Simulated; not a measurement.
# Cu3Pt (Pm-3m): a series of runs

The runs below take Cu3Pt through single point, equation of state, with LDA.

All numbers are computed with an electronic-structure code; they aren't measurements. Logs are shortened: lines on timing, memory, paths and dates and some standing lists are left out, and cuts for length are marked.

### Step 1. The crystal as given

It takes space group Pm-3m (No. 221, cubic). Conventional cell: a = 3.710 Å, b = 3.710 Å, c = 3.710 Å, α = 90.00°, β = 90.00°, γ = 90.00°. Pt (site symmetry m-3m) has 12 Cu at 2.62 Å as nearest neighbours. Cu (site symmetry 4/mmm) is surrounded by 4 Pt at 2.62 Å and 8 Cu at 2.62 Å.

### Step 2. Single point, LDA, 12.00 Å³/atom (volume scaled by 0.94)

The input, input.yaml:

```yaml
crystal:
  lattice:
    - [3.6342644633, 0.0, 0.0]
    - [0.0, 3.6342644633, 0.0]
    - [0.0, 0.0, 3.6342644633]
  atoms:
    - { symbol: Pt, position: [0.0, 0.0, 0.0] }
    - { symbol: Cu, position: [0.5, 0.5, 0.0] }
    - { symbol: Cu, position: [0.5, 0.0, 0.5] }
    - { symbol: Cu, position: [0.0, 0.5, 0.5] }
kpoints:
  mp_grid: { grid: [7, 7, 7] }
scf:
  occupations: { method: fermi_dirac, width: 0.05 }
hamiltonian:
  xc: lda
  pseudopotentials: { kind: all_electron, lapw: { basis_error: 0.002 } }
output:
  forces: true
  stress: true
  eigenvalues: true
```

Potentials or basis: all-electron LAPW, scalar-relativistic.

The run is started by

```
dft run input.yaml --threads 2 --pin off --max-ram 6144MiB --backend cpu --events-out ev --progress --plain --runs-dir out
```

Standard output:

```text
Warning: RAYON_NUM_THREADS=2 ignored (pool sized by the plan → 2); use --threads N
LAPW: plane waves up to 8.640 Å⁻¹, error target 2.0e-3 eV per atom; small_component_spin mean_spin; Cu in spheres of 1.256 Å, 19 of its electrons in bands, Dirac shells []; Pt in spheres of 1.314 Å, 42 of its electrons in bands, Dirac shells [] (how accurate: hamiltonian.pseudopotentials.lapw.basis_error, Limitations)
Engine: dft, x86_64-unknown-linux-gnu
Pseudopotentials: kind: all_electron
Pseudopotential: Pt, LAPW, valence charge 42, lapw/all_electron/scalar/gaussian/Pt, Koelling and Harmon's equation, gaussian nucleus
Pseudopotential: Cu, LAPW, valence charge 19, lapw/all_electron/scalar/gaussian/Cu, Koelling and Harmon's equation, gaussian nucleus
Functional definition: SPW92
  exchange = slater_x
  correlation = pw_c
Crystal: 4 atoms, lattice volume = 48.001 Å³
Basis set: ecut = 284.43890448491914 eV, 485 PW (Γ), exchange–correlation at level 2
Bands: 60, of which v1, the nominal top of the filled ones, is band 50 counted from 1 (49 counted from 0)
Symmetry: 48 space group operations
Space group: Pm-3m (ITA 221), of the structure as read, at distance tolerance 3.6e-5 Å
k-points: 20 of 343
Non-local potential: Pt, projectors of the file, none
Non-local potential: Cu, projectors of the file, none
Initial density: superposition of atomic densities (chi_scale 0.1, normalization cell, long waves kept (reshape's long-wave potential 0.00 eV rms))
Initial wavefunctions: plane waves of lowest kinetic energy (no species holds an atomic orbital)
Functional: x = slater, c = lda
iter 1 solved again at ethr=1.02e-3 eV; its pass at ethr=1.00e-1 eV (dr2=1.01e0 eV) is discarded
SCF iter   1: F=—  HF=-635578.143267 eV  |F-HF|=—  |Δ(HF+E_count)|=         —  Δρ=5.13e-2  dr2=1.01e0  ethr=1.02e-3  ⟨swp⟩=2.0  Hψ=7901  notcnv=0
preconditioner: auto → Kerker (q_TF=auto, 3.078 Å⁻¹)  [metal: Δε(μ)=0.088 eV  Ē_g=11.549 eV  σ=0.050 eV  W_gap=0.35  n_scr=26 (ndim 8)  ℏωp=35.1 eV  f_vac=0.000  D(μ)=2.51/eV (n_scr^D=26)]
SCF iter   2: F=—  HF=-635582.695992 eV  |F-HF|=—  |Δ(HF+E_count)|=    4.55e0  Δρ=5.92e-2  dr2=2.78e0  ethr=1.02e-3  ⟨swp⟩=3.0  Hψ=4048  notcnv=0
preconditioner: auto → Resta (q_TF=auto, 3.078 Å⁻¹)  ε∞=7.3  [insulator: Δε(μ)=0.217 eV  Ē_g=14.021 eV  σ=0.050 eV  W_gap=0.63  n_scr=26 (ndim 8)  ℏωp=35.1 eV  f_vac=0.000  D(μ)=0.60/eV (n_scr^D=0)  ε∞_Penn≈7.3]
SCF iter   3: F=—  HF=-635575.584824 eV  |F-HF|=—  |Δ(HF+E_count)|=    7.11e0  Δρ=1.87e-2  dr2=2.54e-1  ethr=1.02e-3  ⟨swp⟩=2.4  Hψ=3540  notcnv=0
SCF iter   4: F=—  HF=-635574.853706 eV  |F-HF|=—  |Δ(HF+E_count)|=   7.31e-1  Δρ=1.19e-2  dr2=8.56e-2  ethr=2.57e-4  ⟨swp⟩=2.1  Hψ=3621  notcnv=0
SCF iter   5: F=—  HF=-635574.816288 eV  |F-HF|=—  |Δ(HF+E_count)|=   3.74e-2  Δρ=7.75e-3  dr2=4.88e-2  ethr=8.65e-5  ⟨swp⟩=2.0  Hψ=3605  notcnv=0
SCF iter   6: F=—  HF=-635574.792479 eV  |F-HF|=—  |Δ(HF+E_count)|=   2.38e-2  Δρ=4.33e-3  dr2=1.45e-2  ethr=4.93e-5  ⟨swp⟩=2.0  Hψ=3348  notcnv=0
iter 7 solved again at ethr=1.61e-7 eV; its pass at ethr=1.46e-5 eV (dr2=1.59e-4 eV) is discarded
SCF iter   7: F=—  HF=-635574.780707 eV  |F-HF|=—  |Δ(HF+E_count)|=   1.18e-2  Δρ=5.79e-4  dr2=1.59e-4  ethr=1.61e-7  ⟨swp⟩=2.0  Hψ=5852  notcnv=0
SCF iter   8: F=—  HF=-635574.780700 eV  |F-HF|=—  |Δ(HF+E_count)|=   7.84e-6  Δρ=4.09e-4  dr2=1.32e-4  ethr=1.61e-7  ⟨swp⟩=2.0  Hψ=3423  notcnv=0
SCF iter   9: F=—  HF=-635574.780623 eV  |F-HF|=—  |Δ(HF+E_count)|=   7.65e-5  Δρ=6.65e-5  dr2=2.83e-6  ethr=1.34e-7  ⟨swp⟩=2.0  Hψ=3423  notcnv=0
SCF iter  10: F=—  HF=-635574.780623 eV  |F-HF|=—  |Δ(HF+E_count)|=   5.12e-7  Δρ=1.67e-5  dr2=7.01e-8  ethr=2.86e-9  ⟨swp⟩=2.0  Hψ=3423  notcnv=0
SCF iter  11: F=-635574.780622 eV  HF=-635574.780623 eV  |F-HF|=3.46e-8  |Δ(HF+E_count)|=   6.09e-8  Δρ=5.34e-6  dr2=8.98e-9  ethr=7.08e-11  ⟨swp⟩=2.0  Hψ=3423  notcnv=0
SCF 1 converged in 11 iterations: F = -635574.780622 eV  dr2 = 8.98e-9
SCF converged after 11 iterations
Free energy (F): -635574.780622 eV
Harris-Foulkes:  -635574.780623 eV  (|F-HF|=3.46e-8)
Internal energy: -635574.761929 eV  (E = F + TS)
E sigma→0 (E₀):  -635574.771276 eV
Entropy (-TS):   -0.018693 eV (-4.673 meV/atom)
Fermi energy:    20.877501 eV
--- Per-component energies (eV) ---
  E_band       = -4447.999285
  E_kinetic    = 705574.566734
  E_xc         = -14725.791184
  E_electrostatic = -1326423.537480  (all electrons and nuclei)
  E_smearing   = -0.018693  (= −TS)
  E_closure    = 0.000000  (closes the sum)
  E_atoms      = -635552.456777  (free atoms, spherical and without spin; not in F)
  Σ components = -635574.780622   (vs F -635574.780622, Δ=0.00e0)
  Basis errors (estimates in eV, not in F): energy 4.5e-4 per atom: plane waves 4.1e-4 (2.1e-4 summed), levels above the bands 3.7e-124, relativity 7.7e-9, radial functions 3.9e-5, core shells 5.6e-7; eigenvalues (radial functions only) 2.1e-6; not estimated: angular momenta, meshes, grids; target (lapw.basis_error) 2.0e-3; muffin-tin radii Cu 1.256 Å, Pt 1.314 Å
--- Forces (eV/Å), atoms counted from 1 ---
  atom   1  Pt    -0.00000000     0.00000000    -0.00000000
  atom   2  Cu     0.00000000    -0.00000000     0.00000000
  atom   3  Cu    -0.00000000     0.00000000    -0.00000000
  atom   4  Cu     0.00000000     0.00000000     0.00000000
  max |Σ_I F_I| component: 2.96e-31 eV/Å
--- Stress (GPa, compression-positive) ---
       -0.655072      -0.000000      -0.000000
       -0.000000      -0.655072       0.000000
       -0.000000       0.000000      -0.655072
  P = ⅓ Tr σ = -0.6551 GPa (-6.551 kbar)
--- Band table (eV; the first three rows and the last of 20) ---
  k-point 0: bands = ["-281.6215", "-281.6215", "-281.6215", "-281.6088", "-281.6088", "-90.6162", "-90.6025", "-90.6025", "-77.2703", "-48.4720", "-48.4720", "-48.4720", "-48.4283", "-48.4283", "-48.4283", "-48.4011", "-48.4011", "-48.4011", "-45.8416", "-45.8326", "-45.8326", "-45.8326", "-45.8250", "-45.8250", "-45.8250", "-31.4145", "-31.4145", "-31.4145", "11.0833", "14.9447", "14.9447", "15.8730", "15.8730", "15.8730", "16.1243", "17.9477", "17.9477", "17.9477", "18.9443", "18.9443", "19.4479", "19.5965", "19.5965", "19.5965", "20.1922", "20.1922", "20.8000", "20.8000", "20.8000", "22.6412", "22.6412", "22.6412", "28.4238", "30.2512", "30.2512", "32.6953", "32.6953", "32.6953", "35.3983", "35.3983"]
  k-point 1: bands = ["-281.6215", "-281.6215", "-281.6215", "-281.6088", "-281.6088", "-90.6156", "-90.6031", "-90.6025", "-77.2703", "-48.4700", "-48.4700", "-48.4686", "-48.4288", "-48.4288", "-48.4284", "-48.4046", "-48.4025", "-48.4025", "-45.8416", "-45.8326", "-45.8326", "-45.8326", "-45.8250", "-45.8250", "-45.8250", "-31.4167", "-31.4146", "-31.4146", "11.3508", "15.0666", "15.0734", "15.9520", "15.9707", "15.9707", "16.1983", "17.8564", "18.0180", "18.0180", "18.8670", "18.9689", "19.2908", "19.2908", "19.3742", "19.5967", "19.9979", "20.0968", "20.2338", "20.2338", "20.7893", "21.5601", "23.5685", "23.5685", "28.9050", "29.9225", "31.3342", "32.5886", "32.5886", "32.6599", "34.2103", "34.9837"]
  k-point 2: bands = ["-281.6215", "-281.6215", "-281.6215", "-281.6088", "-281.6088", "-90.6139", "-90.6047", "-90.6025", "-77.2703", "-48.4649", "-48.4649", "-48.4589", "-48.4305", "-48.4305", "-48.4286", "-48.4146", "-48.4058", "-48.4058", "-45.8416", "-45.8327", "-45.8326", "-45.8326", "-45.8251", "-45.8250", "-45.8250", "-31.4216", "-31.4147", "-31.4147", "12.1162", "15.2001", "15.4016", "16.1656", "16.2595", "16.2595", "16.4390", "17.6140", "18.2256", "18.2256", "18.4955", "18.4955", "18.6593", "19.0134", "19.1607", "19.2680", "19.5940", "19.5940", "19.5971", "19.8957", "20.0790", "20.7665", "25.2382", "25.2382", "29.2357", "29.2902", "31.2907", "31.2907", "32.0701", "32.5996", "34.5488", "35.6786"]
  k-point 19: bands = ["-281.6215", "-281.6215", "-281.6215", "-281.6088", "-281.6088", "-90.6075", "-90.6068", "-90.6068", "-77.2700", "-48.4915", "-48.4626", "-48.4624", "-48.4624", "-48.4078", "-48.4078", "-48.4049", "-48.4043", "-48.4043", "-45.8416", "-45.8326", "-45.8326", "-45.8326", "-45.8251", "-45.8251", "-45.8251", "-31.4223", "-31.4220", "-31.4220", "14.8550", "14.9741", "14.9741", "15.6654", "17.5879", "17.5879", "17.8375", "17.9665", "17.9665", "17.9853", "17.9853", "18.0598", "18.9238", "18.9811", "18.9811", "19.4610", "19.4711", "19.8181", "19.8181", "20.0756", "20.0756", "21.1045", "21.2710", "21.2710", "25.3889", "26.8044", "26.8044", "27.5313", "39.3441", "39.3441", "39.8027", "40.1453"]
```

It took 18 s on 2 threads of Intel Xeon Platinum 8375C at 2.90GHz (Ice Lake), shared host; peak memory 0.47 GiB.

Results:

```yaml
Free_energy: -635574.7806 eV
Pressure: -0.7 GPa
Band_gap_on_the_k_mesh: none (metal or under the smearing width)
```

### Step 3. Single point, LDA, 12.26 Å³/atom (volume scaled by 0.96)

Changes to input.yaml since step 2:

```diff
@@ -2,5 +2,5 @@
   lattice:
-    - [3.6342644633, 0.0, 0.0]
-    - [0.0, 3.6342644633, 0.0]
-    - [0.0, 0.0, 3.6342644633]
+    - [3.6598587183, 0.0, 0.0]
+    - [0.0, 3.6598587183, 0.0]
+    - [0.0, 0.0, 3.6598587183]
   atoms:
```

Potentials or basis: all-electron LAPW, scalar-relativistic.

The run is started by

```
dft run input.yaml --threads 2 --pin off --max-ram 6144MiB --backend cpu --events-out ev --progress --plain --runs-dir out
```

It took 19 s on 2 threads of Intel Xeon Platinum 8375C at 2.90GHz (Ice Lake), shared host; peak memory 0.47 GiB.

The run converged. Its results:

```yaml
Free_energy: -635574.7625 eV
Pressure: -4.9 GPa
Band_gap_on_the_k_mesh: none (metal or under the smearing width)
```

### Step 4. Single point, LDA, 12.51 Å³/atom (volume scaled by 0.98)

Changes to input.yaml since step 3:

```diff
@@ -2,5 +2,5 @@
   lattice:
-    - [3.6598587183, 0.0, 0.0]
-    - [0.0, 3.6598587183, 0.0]
-    - [0.0, 0.0, 3.6598587183]
+    - [3.6850999209, 0.0, 0.0]
+    - [0.0, 3.6850999209, 0.0]
+    - [0.0, 0.0, 3.6850999209]
   atoms:
```

The run is started by

```
dft run input.yaml --threads 2 --pin off --max-ram 6144MiB --backend cpu --events-out ev --progress --plain --runs-dir out
```

Run time: 18 s. Hardware: 2 threads of Intel Xeon Platinum 8375C at 2.90GHz (Ice Lake), shared host; peak memory 0.46 GiB.

The run converged. Its results:

```
Free energy            : -635574.7187 eV
Pressure               : -8.7 GPa
Band gap on the k mesh : none (metal or under the smearing width)
```

### Step 5. Single point, LDA, 12.77 Å³/atom

Changes to input.yaml since step 4:

```diff
@@ -2,5 +2,5 @@
   lattice:
-    - [3.6850999209, 0.0, 0.0]
-    - [0.0, 3.6850999209, 0.0]
-    - [0.0, 0.0, 3.6850999209]
+    - [3.71, 0.0, 0.0]
+    - [0.0, 3.71, 0.0]
+    - [0.0, 0.0, 3.71]
   atoms:
```

The run is started by

```
dft run input.yaml --threads 2 --pin off --max-ram 6144MiB --backend cpu --events-out ev --progress --plain --runs-dir out
```

Wall time 18 s (2 threads of Intel Xeon Platinum 8375C at 2.90GHz (Ice Lake), shared host); peak memory 0.46 GiB.

Results (log left out):

```yaml
Free_energy: -635574.6524 eV
Pressure: -12.0 GPa
Band_gap_on_the_k_mesh: none (metal or under the smearing width)
```

### Step 6. Single point, LDA, 13.02 Å³/atom (volume scaled by 1.02)

Changes to input.yaml since step 5:

```diff
@@ -2,5 +2,5 @@
   lattice:
-    - [3.71, 0.0, 0.0]
-    - [0.0, 3.71, 0.0]
-    - [0.0, 0.0, 3.71]
+    - [3.7345702525, 0.0, 0.0]
+    - [0.0, 3.7345702525, 0.0]
+    - [0.0, 0.0, 3.7345702525]
   atoms:
```

Potentials or basis: all-electron LAPW, scalar-relativistic.

The run is started by

```
dft run input.yaml --threads 2 --pin off --max-ram 6144MiB --backend cpu --events-out ev --progress --plain --runs-dir out
```

Run time: 16 s. Hardware: 2 threads of Intel Xeon Platinum 8375C at 2.90GHz (Ice Lake), shared host; peak memory 0.46 GiB.

Results (log left out):

* Free energy: -635574.5664 eV
* Pressure: -14.9 GPa
* Band gap on the k mesh: none (metal or under the smearing width)

### Step 7. Single point, LDA, 13.28 Å³/atom (volume scaled by 1.04)

Changes to input.yaml since step 6:

```diff
@@ -2,5 +2,5 @@
   lattice:
-    - [3.7345702525, 0.0, 0.0]
-    - [0.0, 3.7345702525, 0.0]
-    - [0.0, 0.0, 3.7345702525]
+    - [3.7588213882, 0.0, 0.0]
+    - [0.0, 3.7588213882, 0.0]
+    - [0.0, 0.0, 3.7588213882]
   atoms:
```

The run is started by

```
dft run input.yaml --threads 2 --pin off --max-ram 6144MiB --backend cpu --events-out ev --progress --plain --runs-dir out
```

Run time: 18 s. Hardware: 2 threads of Intel Xeon Platinum 8375C at 2.90GHz (Ice Lake), shared host; peak memory 0.46 GiB.

It converged, with:

| Item | Value |
| --- | --- |
| Free energy | -635574.4632 eV |
| Pressure | -17.4 GPa |
| Band gap on the k mesh | none (metal or under the smearing width) |

### Step 8. Single point, LDA, 13.53 Å³/atom (volume scaled by 1.06)

Changes to input.yaml since step 7:

```diff
@@ -2,5 +2,5 @@
   lattice:
-    - [3.7588213882, 0.0, 0.0]
-    - [0.0, 3.7588213882, 0.0]
-    - [0.0, 0.0, 3.7588213882]
+    - [3.7827635712, 0.0, 0.0]
+    - [0.0, 3.7827635712, 0.0]
+    - [0.0, 0.0, 3.7827635712]
   atoms:
```

The run is started by

```
dft run input.yaml --threads 2 --pin off --max-ram 6144MiB --backend cpu --events-out ev --progress --plain --runs-dir out
```

Wall time 17 s (2 threads of Intel Xeon Platinum 8375C at 2.90GHz (Ice Lake), shared host); peak memory 0.46 GiB.

Results (log left out):

- Free energy: -635574.3450 eV
- Pressure: -19.6 GPa
- Band gap on the k mesh: none (metal or under the smearing width)

### Step 9. Equation of state, LDA

Potentials or basis: all-electron LAPW, scalar-relativistic.

No new run: the results of the series are fitted here.

What came out:

```yaml
Equilibrium_volume: "11.96 Å³/atom (rough: see the caveat)"
Bulk_modulus: 219 GPa (rough)
```

Energy against volume, from the lowest point:
| volume (Å³/atom) | energy (meV/atom) |
| --- | --- |
| 12.000 | 0.00 |
| 12.256 | 4.54 |
| 12.511 | 15.49 |
| 12.766 | 32.05 |
| 13.022 | 53.55 |
| 13.277 | 79.35 |
| 13.532 | 108.91 |

Caveat: the minimum lies near or beyond the end of the volumes run. The run has no spin-orbit coupling, so splittings on Pt are missing.
